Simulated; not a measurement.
## NaBi: clamped-ion strain scan

These are results of an electronic-structure code, DFT LDA, scalar-relativistic, plane waves, PAW, not measurements. The runs took a 420 eV cutoff, a Γ-centred 14×14×10 mesh and Gaussian smearing (0.15 eV). Spin–orbit coupling is left out, which can shift energies with elements as heavy as these. No spin polarisation. Energies are free energies at this smearing, counted from the undisturbed cell; pressure is positive in compression.

Zero of the scan (as given, not relaxed at this level; it stands at -1.9 GPa, and it needn't be the usual structure):

```yaml
crystal:
  lattice:
    - [3.40520, 0.00000, 0.00000]
    - [0.00000, 3.40520, 0.00000]
    - [0.00000, 0.00000, 4.86714]
  atoms:
    - { symbol: Na, position: [0.50000, 0.50000, 0.50000] }
    - { symbol: Bi, position: [0.00000, 0.00000, 0.00000] }
```

The cell is strained by ε times the Voigt pattern (0, 0, 1, 0, 0, 0) (xx, yy, zz, yz, xz, xy; engineering shear) with fractional coordinates fixed. The cell is metallic on the mesh throughout.

(ε, ΔE (meV/atom)): (-0.0400, -6.6), (-0.0200, -4.9), (0.0000, 0.0), (0.0100, 3.6), (0.0300, 13.0), (0.0400, 18.7)

Timing: 6 of the runs behind this (LDA single point; inputs of 2 atoms) took 7 to 8.8 s of wall time each (median 7.4 s), on one thread (processor not recorded). The program was a development build.
